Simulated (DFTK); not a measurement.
ZrS in DFTK: the effect of target pressure

ZrS:

```xyz
2
Lattice="0.0000 2.6250 2.6250 2.6250 0.0000 2.6250 2.6250 2.6250 0.0000" Properties=species:S:1:pos:R:3 pbc="T T T"
Zr    0.0000    0.0000    0.0000
S     2.6250    2.6250    2.6250
```

Alike in all runs:

| Item | Value |
| --- | --- |
| Program | DFTK 0.8.2 |
| Task | relaxation of cell and atoms |
| Functional | PBE |
| Potentials or basis | dojo.nc.sr.pbe.v0_4_1.standard.upf (PBE) |
| Cutoff | 1034 eV |
| k mesh | 6 × 6 × 6 |
| Occupations | fermi-dirac, width 0.05 eV |
| Spin | no spin polarisation |

Each run relaxes the cell or the atoms first.

```tsv
target pressure	relaxed volume (Å³/atom)
0 GPa	17.92
5 GPa	17.31
10 GPa	?
20 GPa	15.96
30 GPa	15.29
```

Task: What does the run with target pressure 10 GPa give?

Result: Relaxed volume 16.79 Å³/atom.

Worked out: In Murnaghan's law V^(-B') rises as a straight line in P. The other rows fit best with B' = 4.0, V0 = 17.92 Å³/atom and B0 = 135 GPa, which gives 16.80 Å³/atom at 10 GPa, against the run's 16.79.

Caveats: the volume moved by over 15 % (some runs).

Cost: 5 timed runs behind this (PBE cell relaxation; inputs of 2 atoms) needed 6.7 to 8.8 min of wall time each (median 7.7 min), on one thread of Intel Xeon Platinum 8488C (Sapphire Rapids). Launch command: `julia --threads=1 run.jl`. The hosts were shared with other jobs, which can slow a run.
